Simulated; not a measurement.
The system is Fe.

```
Fe
1.0
    -1.44300    1.44300    1.44300
     1.44300   -1.44300    1.44300
     1.44300    1.44300   -1.44300
Fe
1
Direct
  0.00000 0.00000 0.00000
```

Base run:

```yaml
Program: an electronic-structure code
Functional: r2SCAN
Potentials_or_basis: all-electron LAPW, scalar-relativistic
Cutoff: 303 eV
Density_cutoff: 1211 eV
Basis_error_allowed: 0.001 eV/atom
k_mesh: 13 × 13 × 13
Occupations: fermi-dirac, width 0.05 eV
Spin: collinear spin, ferromagnetic start
Starting_moments: "[3.0] μB"
```

Its results: pressure -4.0 GPa; net moment 2.65 μB per cell; site moments Fe +2.80 μB.

Q: After a change of settings the same cell gave: pressure -9.8 GPa; net moment 2.24 μB per cell; site moments Fe +2.30 μB. Which change was it?
A. functional from r2SCAN to PBEsol; potentials or basis from all-electron LAPW, scalar-relativistic to all-electron PAW datasets made for the crystal
B. functional from r2SCAN to RPBE
C. functional from r2SCAN to PBE
D. functional from r2SCAN to PBEsol; potentials or basis from all-electron LAPW, scalar-relativistic to all-electron LAPW, non-relativistic

A: C.

Not every run made on this cell is shown here.

Time and hardware: 16 timed runs behind this took 3.5 to 15 s of wall time each (median 8.5 s), on 2 threads of various AMD EPYC, Arm Neoverse and Intel Xeon processors. For example: RPBE band structure, 3.5 s; r2SCAN band structure, 15 s. The times give a sense of scale, and aren't a controlled comparison. The hosts were shared with other jobs. The program was a development build.
